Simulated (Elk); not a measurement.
# SiOs with the speed of light scaled

```yaml
crystal:
  lattice:
    - [2.93779, 0.00000, 0.00000]
    - [0.00000, 2.93779, 0.00000]
    - [0.00000, 0.00000, 2.93779]
  atoms:
    - { symbol: Si, position: [0.50000, 0.50000, 0.50000] }
    - { symbol: Os, position: [0.00000, 0.00000, 0.00000] }
```

The cell is Materials Project entry mp-10015, used as a structure alone.

All numbers are PBE results (with spin–orbit coupling) from Elk 11.2.3 (with local patches), with a Γ-centred 11×11×11 k mesh, Fermi–Dirac smearing of 0.054 eV, R·Kmax = 7.5, lmax = 8, sphere radii Si 2.00, Os 2.55 bohr, no spin polarisation. Methods: all-electron APW+lo with Dirac cores.

Elk adds spin–orbit coupling in a second variation, which leaves splittings of heavy p states low (gaps of thallium halides came out 0.2 eV above those of Dirac's equation). Elk's basis wasn't converged run by run.

The speed of light is multiplied by the factor in the first column at a fixed cell: 100 is the non-relativistic limit, and factors under 1 make relativity stronger than in nature. Core levels are depths below the Fermi level (valence top where gapped).

```
c/c0  Os 4s (eV)  Os 4p splitting (eV)  sphere electrons − Z, Os
   1       625.7                     ?                    -1.159
 1.3           ?                 41.76                    -1.132
   2       543.3                 16.26                    -1.103
   3       530.7                  7.00                    -1.091
 100       521.0                  0.01                    -1.080
```

(1) Give the missing entry: row "1.3", column "Os 4s (eV)".

(2) Fill in "Os 4p splitting (eV)" for the row "1".

(3) How does the Os 4p splitting scale with c?

## Answers

(1) 577.6.

(2) 78.46.

(3) From c/c0 = 1 to 3 it falls from 78.46 to 7.00 eV, a power of c^-2.20. First-order theory gives c^−2; the excess comes from higher orders in (Z/c)², which pull the p1/2 state in.

Time and hardware: 5 timed runs behind this (inputs of 2 atoms) needed 82 to 89 s of wall time each (median 83 s), on one thread of Arm Neoverse V1. Launch command: `OMP_NUM_THREADS=1 elk`. The hosts were shared with other jobs, which can slow a run.
